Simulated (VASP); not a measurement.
Wanted: the native input for a VASP 6.6.1 run.

```yaml
Task: density of states
Functional: PBE
Potentials_or_basis: VASP PAW PBE potentials, release 64 (Na_pv, H, F)
Cutoff: 520 eV
k_mesh: 8 × 8 × 8
Occupations: fermi-dirac, width 0.03 eV
Spin: no spin polarisation
Dipole_correction: no
k_mesh_for_the_DOS: 12 × 12 × 12
Occupations_for_the_DOS: tetrahedron
Further_INCAR_settings: ALGO = Fast; EDIFF = 1e-06; NBANDS = 19
```

Crystal: NaHF2.

```xyz
4
Lattice="1.7284 0.9979 4.6389 -1.7284 0.9979 4.6389 0.0000 -1.9958 4.6389" Properties=species:S:1:pos:R:3 pbc="T T T"
Na    0.0000    0.0000    0.0000
H     0.0000    0.0000    6.9583
F     0.0000    0.0000    5.7058
F     0.0000    0.0000    8.2108
```

These files were run (other wordings do the same):

POSCAR

```
NaHF2
1.0
    1.7284452171      0.9979183114      4.6388706988
   -1.7284452171      0.9979183114      4.6388706988
    0.0000000000     -1.9958366228      4.6388706988
Na H F
1 1 2
Direct
    0.0000000000      0.0000000000      0.0000000000
    0.5000000000      0.5000000000      0.5000000000
    0.4100000000      0.4100000000      0.4100000000
    0.5900000000      0.5900000000      0.5900000000
```

INCAR.step1

```
SYSTEM = NaHF2
PREC     = Accurate       ! precision mode
ENCUT    = 520            ! plane-wave cutoff, eV
EDIFF    = 1E-6           ! SCF threshold, eV
ISMEAR   = -1             ! smearing method
SIGMA    = 0.03           ! smearing width, eV
LREAL    = .FALSE.        ! projectors in reciprocal space
LASPH    = .TRUE.         ! aspherical terms in the spheres
NELM     = 100            ! most SCF steps
ALGO     = Fast           ! electronic algorithm
ISIF     = 2              ! what is computed and relaxed
LWAVE    = .FALSE.        ! write WAVECAR
LCHARG   = .TRUE.         ! write CHGCAR
GGA      = PE             ! functional
NBANDS   = 19             ! bands
```

KPOINTS.step1

```
regular mesh
0
G
  8 8 8
  0 0 0
```

INCAR.step2

```
SYSTEM = NaHF2
PREC     = Accurate       ! precision mode
ENCUT    = 520            ! plane-wave cutoff, eV
EDIFF    = 1E-6           ! SCF threshold, eV
ISMEAR   = -5             ! smearing method
SIGMA    = 0.03           ! smearing width, eV
LREAL    = .FALSE.        ! projectors in reciprocal space
LASPH    = .TRUE.         ! aspherical terms in the spheres
NELM     = 100            ! most SCF steps
ALGO     = Fast           ! electronic algorithm
ISIF     = 2              ! what is computed and relaxed
LWAVE    = .FALSE.        ! write WAVECAR
LCHARG   = .FALSE.        ! write CHGCAR
GGA      = PE             ! functional
LORBIT   = 11             ! projections on sites
NBANDS   = 19             ! bands
NEDOS    = 2001           ! points of the DOS
ICHARG   = 11             ! starting density
```

KPOINTS.step2

```
regular mesh
0
G
  12 12 12
  0 0 0
```

Potentials or basis: VASP PAW PBE potentials, release 64 (Na_pv, H, F).

Launch:

```sh
$ cat potpaw_PBE.64/Na_pv/POTCAR potpaw_PBE.64/H/POTCAR potpaw_PBE.64/F/POTCAR > POTCAR
$ cp INCAR.step1 INCAR
$ cp KPOINTS.step1 KPOINTS
$ mpirun -np 1 vasp_std > vasp.out
$ cp INCAR.step2 INCAR
$ cp KPOINTS.step2 KPOINTS
$ mpirun -np 1 vasp_std > vasp.out
```

Results of the run:

```json
{"Valence electrons inside the program's atomic spheres": "Na 6.04; H 0.45; F 6.11"}
```

Run time: 3.4 min on 1 thread of Intel(R) Xeon(R) 6975P-C (Granite Rapids), with other jobs on the host, peak memory 0.32 GiB.
